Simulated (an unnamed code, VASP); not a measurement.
## Two plane-wave programs on SnS2

```
S Sn
1.0
     3.66465    0.00000    0.00000
    -1.83232    3.23715    0.00000
     0.00000    0.00000   31.91554
S Sn
2 1
Direct
  0.00011 0.00023 0.45392
  0.66655 0.33311 0.54611
  0.33333 0.66667 0.50001
```

Change from the starting cell: strain along y +0.020, atoms relaxed.

Alike in both runs: functional PBE; dispersion D3(BJ); k mesh 9 × 9 × 1; occupations gaussian, width 0.02 eV; no spin polarisation.

The unnamed code relaxed the structure, and its values are those at the end. VASP's run is a single point on that final structure, the one shown.

```csv
,VASP,unnamed code
version,VASP 6.6.1,unnamed code
potentials or method,"VASP PAW PBE potentials, release 64 (S, Sn_d)","scalar-relativistic, plane waves, PAW"
plane-wave cutoff (eV),520,420
valence electrons in the cell,26,26
```

|  | VASP | unnamed code | unnamed code less VASP |
| --- | --- | --- | --- |
| gap on the k mesh at the Fermi level (eV) | 1.57 | 1.57 | +0.002 |
| least direct gap on the mesh (eV) | 1.86 | 1.86 | +0.001 |

The unnamed code warned: «stress_scf_threshold_loose».

Caveats: spin-orbit coupling is left out, which moves the levels of the heavy elements.

Cost of the runs:

|  | unnamed code | VASP |
| --- | --- | --- |
| wall time | 25 s | not given |
| run on | 1 thread | 1 core |
| processor | not recorded | Intel Xeon Platinum 8259CL (Skylake/Cascade Lake) |
| launch command | `dft run input.yaml --threads 1 --pin off --max-ram 3072MiB --backend cpu --events-out ev --progress --plain --runs-dir out` | `mpirun -np 1 vasp_std > vasp.out` |

Each time is that of a single run on a shared host, so it is rough. The unnamed code's time covers its whole relaxation, of 3 steps. The unnamed code was a development build. These times show the scale of the cost.
